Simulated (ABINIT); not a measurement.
BaO in ABINIT: the effect of functional

Crystal: BaO.

```xyz
2
Lattice="0.0000 2.7500 2.7500 2.7500 0.0000 2.7500 2.7500 2.7500 0.0000" Properties=species:S:1:pos:R:3 pbc="T T T"
Ba    0.0000    0.0000    0.0000
O     2.7500    2.7500    2.7500
```

Alike in all runs:

- Program: ABINIT 10.8.3 (patched build)
- Task: single point
- Potentials or basis: JTH PAW PBE v2.0
- Cutoff: 762 eV
- k mesh: 8 × 8 × 8
- Occupations: fermi-dirac, width 0.05 eV
- Spin: no spin polarisation

```csv
functional,gap on the mesh (eV),pressure (GPa)
PBE,1.92,4.2
LDA,1.78,-1.6
PBEsol,1.81,0.8
RPBE,2.04,6.8
BLYP,2.06,7.4
AM05,?,?
revPBE,2.01,6.1
PW91,1.93,3.8
WC,1.82,0.7
```

Problem. What does the run with functional AM05 give?

Solution. gap on the mesh 1.90 eV; pressure 1.7 GPa.

Caveats: this set's barium file shifts pressures by 1.5 GPa and gaps by 0.1 eV against other sets; spin-orbit coupling is left out, which moves the levels of the heavy elements; the PAW data sets were made with another functional, which shifts forces and pressure a little (some runs).

A k mesh can miss the band edges.

Run times: 9 timed runs behind this (inputs of 2 atoms) took 19 to 43 s of wall time each (median 33 s), on one thread of Intel Xeon Platinum 8488C (Sapphire Rapids). Among them: LDA single point, 19 s; PBEsol single point, 43 s. The times give a sense of scale, and aren't a controlled comparison. The hosts were shared with other jobs.
